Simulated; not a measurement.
This input for GdSF was spoiled on purpose:

```yaml
crystal:
  lattice:
    - [3.8486270008, 0.0, 0.0]
    - [0.0, 3.8486270008, 0.0]
    - [0.0, 0.0, 6.9152818384]
  atoms:
    - { symbol: gd, position: [0.5, 0.0, 0.2303749499], spin: 7.0, spin_axis: [0.0, 0.0, 1.0] }
    - { symbol: Gd, position: [0.0, 0.5, 0.7696250501], spin: 7.0, spin_axis: [0.0, 0.0, 1.0] }
    - { symbol: S, position: [0.5, 0.0, 0.6443488162] }
    - { symbol: S, position: [0.0, 0.5, 0.3556511838] }
    - { symbol: F, position: [0.0, 0.0, 0.0] }
    - { symbol: F, position: [0.5, 0.5, 0.0] }
basis:
  ecutwfc: 420
  ecutrho_ratio: 4
kpoints:
  mp_grid: { grid: [6, 6, 4] }
hamiltonian:
  xc: pbe
scf:
  occupations: { method: gaussian, width: 0.05 }
  max_iter: 60
output:
  forces: true
  stress: true
magnetization:
  noncollinear: true
  spin_orbit: true
```

Launched as:
```sh
dft run input.yaml --threads 4 --pin off --max-ram 8192MiB --backend cpu --events-out ev --progress --plain --runs-dir out
```

**Question.** What is wrong with it?

**Answer.** An unknown element. Against the sound input: crystal.atoms[0].symbol: "Gd" → "gd" (the cap on iterations is only a precaution).

What the program printed:

```
Error: YAML parse error: error: line 7 column 17: `gd` is not an element symbol (H … Og, case-exact)
```

The input was refused before any iteration. Cost: 0.03 s on 4 threads of Arm Neoverse V1, on a shared host, peak memory 0.02 GiB. The run before the change (PBE with spin–orbit coupling, 420 eV, 6×6×4 mesh) gave:

| run | P (GPa) | gap on the mesh (eV) | cell moment (μB) | largest force component (eV/Å) |
| --- | --- | --- | --- | --- |
| sound | 0.0 | 1.02 | 13.90 | 0.005 |

The two runs also differ in their start: the sound one had the moments 7.27, 7.27, 0.00, 0.00, 0.00, 0.00 μB typed, and went on from the state of an earlier run.

The chain of runs began from a cell as deposited in COD, expanded in volume.

Of that run: Semilocal functionals without a U place occupied f levels too high and empty ones too low, so gaps that touch them come out too small. Only parallel moments were tried, so the real magnetic order may be another.
